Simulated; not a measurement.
GaS, 4 atoms in the cell. Symmetry: R-3m, No. 166, trigonal system. The conventional cell has a = 3.604 Å, b = 3.604 Å, c = 23.968 Å, α = 90.00°, β = 90.00°, γ = 120.00°. Ga (site symmetry 3m) is surrounded by 3 S at 2.34 Å and 1 Ga at 2.44 Å. S (site symmetry 3m) has 3 Ga at 2.34 Å as nearest neighbours. Measurements of this composition are mostly on another form, of space group No. 194.

* Program: an electronic-structure code
* Task: band structure
* Functional: PBE
* Potentials or basis: built-in PAW
* Cutoff: 420 eV (not typed: the program's choice for these potentials)
* k mesh: 9 × 9 × 9
* Occupations: fermi-dirac, width 0.05 eV
* Spin: no spin polarisation
* Path: [["G", "L", "B1"], ["B", "Z", "G", "X"], ["Q", "F", "P1", "Z"], ["L", "P"]]
* Points for each segment of the path: 14

Potentials or basis: built-in PAW.

Run with:

```sh
$ dft run input.yaml --threads 2 --pin off --max-ram 5632MiB --backend cpu --events-out ev --progress --plain --runs-dir out
```

Hardware: 2 threads of Intel(R) Xeon(R) Processor @ 2.50GHz (Skylake/Cascade Lake), on a shared host.

**Question.** How long does it take, and how much memory?

**Answer.** It took 19 s on 2 threads of Intel(R) Xeon(R) Processor @ 2.50GHz (Skylake/Cascade Lake) (shared host), peak memory 0.49 GiB. Counts: scf iterations 6, plane waves 1713, k points 85, bands 29.
